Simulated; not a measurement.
Geometry optimisation: input, command and trajectory.

```yaml
crystal:
  lattice:
    - [5.113152863, 0.0, 0.0]
    - [0.0, 5.113152863, 0.0]
    - [0.0, 0.0, 5.113152863]
  atoms:
    - { symbol: Sr, position: [0.0, 0.5, 0.5] }
    - { symbol: Sr, position: [0.5, 0.0, 0.5] }
    - { symbol: Sr, position: [0.5, 0.5, 0.0] }
    - { symbol: As, position: [0.0, 0.0, 0.0] }
    - { symbol: "N", position: [0.5, 0.5, 0.5] }
basis:
  ecutwfc: 420
kpoints:
  mp_grid: { grid: [8, 8, 8] }
hamiltonian:
  xc: lda
scf:
  occupations: { method: gaussian, width: 0.02 }
output:
  forces: true
  stress: true
  eigenvalues: true
relax:
  adjacent_minimum: "off"
  f_tol: 0.005
  max_steps: 50
  cell: { stress_tol: 0.05 }
```

```bash
dft run input.yaml --threads 1 --pin off --max-ram 2560MiB --backend cpu --events-out ev --progress --plain --runs-dir out
```

Computed with DFT LDA, scalar-relativistic, plane waves, PAW.

Of 7 frames 6 are shown, positions in Å and forces in eV/Å; the SCF threshold varies from step to step. Steps run on the plane waves of an earlier cell, with a Pulay correction in the pressure. The basis is chosen afresh for the last frame, the zero of the energies, and at times for earlier ones too; energy and pressure step there, also at an unchanged geometry.

```xyz
5
Lattice="5.1132 0.0000 0.0000 0.0000 5.1132 0.0000 0.0000 0.0000 5.1132" Properties=species:S:1:pos:R:3:forces:R:3 pbc="T T T" step=1 free_energy_over_end_meV_per_atom=24.80 pressure_GPa=-3.74
Sr    0.0000    2.5566    2.5566    0.0000    0.0000    0.0000
Sr    2.5566    0.0000    2.5566    0.0000    0.0000    0.0000
Sr    2.5566    2.5566    0.0000    0.0000    0.0000    0.0000
As    0.0000    0.0000    0.0000    0.0000    0.0000    0.0000
N     2.5566    2.5566    2.5566    0.0000    0.0000    0.0000
5
Lattice="4.9068 0.0000 0.0000 0.0000 4.9068 0.0000 0.0000 0.0000 4.9068" Properties=species:S:1:pos:R:3:forces:R:3 pbc="T T T" step=2 free_energy_over_end_meV_per_atom=8.55 pressure_GPa=2.99
Sr    0.0000    2.4534    2.4534    0.0000    0.0000    0.0000
Sr    2.4534    0.0000    2.4534    0.0000    0.0000    0.0000
Sr    2.4534    2.4534    0.0000    0.0000    0.0000    0.0000
As    0.0000    0.0000    0.0000    0.0000    0.0000    0.0000
N     2.4534    2.4534    2.4534    0.0000    0.0000    0.0000
5
Lattice="4.9943 0.0000 0.0000 0.0000 4.9943 0.0000 0.0000 0.0000 4.9943" Properties=species:S:1:pos:R:3:forces:R:3 pbc="T T T" step=3 free_energy_over_end_meV_per_atom=-0.68 pressure_GPa=-0.33
Sr    0.0000    2.4972    2.4972    0.0000    0.0000    0.0000
Sr    2.4972    0.0000    2.4972    0.0000    0.0000    0.0000
Sr    2.4972    2.4972    0.0000    0.0000    0.0000    0.0000
As    0.0000    0.0000    0.0000    0.0000    0.0000    0.0000
N     2.4972    2.4972    2.4972    0.0000    0.0000    0.0000
5
Lattice="4.9855 0.0000 0.0000 0.0000 4.9855 0.0000 0.0000 0.0000 4.9855" Properties=species:S:1:pos:R:3:forces:R:3 pbc="T T T" step=4 free_energy_over_end_meV_per_atom=-0.91 pressure_GPa=-0.02
Sr    0.0000    2.4927    2.4927    0.0000    0.0000    0.0000
Sr    2.4927    0.0000    2.4927    0.0000    0.0000    0.0000
Sr    2.4927    2.4927    0.0000    0.0000    0.0000    0.0000
As    0.0000    0.0000    0.0000    0.0000    0.0000    0.0000
N     2.4927    2.4927    2.4927    0.0000    0.0000    0.0000
5
Lattice="4.9855 0.0000 0.0000 0.0000 4.9855 0.0000 0.0000 0.0000 4.9855" Properties=species:S:1:pos:R:3:forces:R:3 pbc="T T T" step=5 free_energy_over_end_meV_per_atom=0.02 pressure_GPa=-0.08
Sr    0.0000    2.4927    2.4927    0.0000    0.0000    0.0000
Sr    2.4927    0.0000    2.4927    0.0000    0.0000    0.0000
Sr    2.4927    2.4927    0.0000    0.0000    0.0000    0.0000
As    0.0000    0.0000    0.0000    0.0000    0.0000    0.0000
N     2.4927    2.4927    2.4927    0.0000    0.0000    0.0000
5
Lattice="4.9833 0.0000 0.0000 0.0000 4.9833 0.0000 0.0000 0.0000 4.9833" Properties=species:S:1:pos:R:3:forces:R:3 pbc="T T T" step=7 free_energy_over_end_meV_per_atom=0.00 pressure_GPa=0.00
Sr    0.0000    2.4917    2.4917    0.0000    0.0000    0.0000
Sr    2.4917    0.0000    2.4917    0.0000    0.0000    0.0000
Sr    2.4917    2.4917    0.0000    0.0000    0.0000    0.0000
As    0.0000    0.0000    0.0000    0.0000    0.0000    0.0000
N     2.4917    2.4917    2.4917    0.0000    0.0000    0.0000
```

Time: 49 s on 1 thread of Arm Neoverse V2, on a shared host, peak memory 0.42 GiB.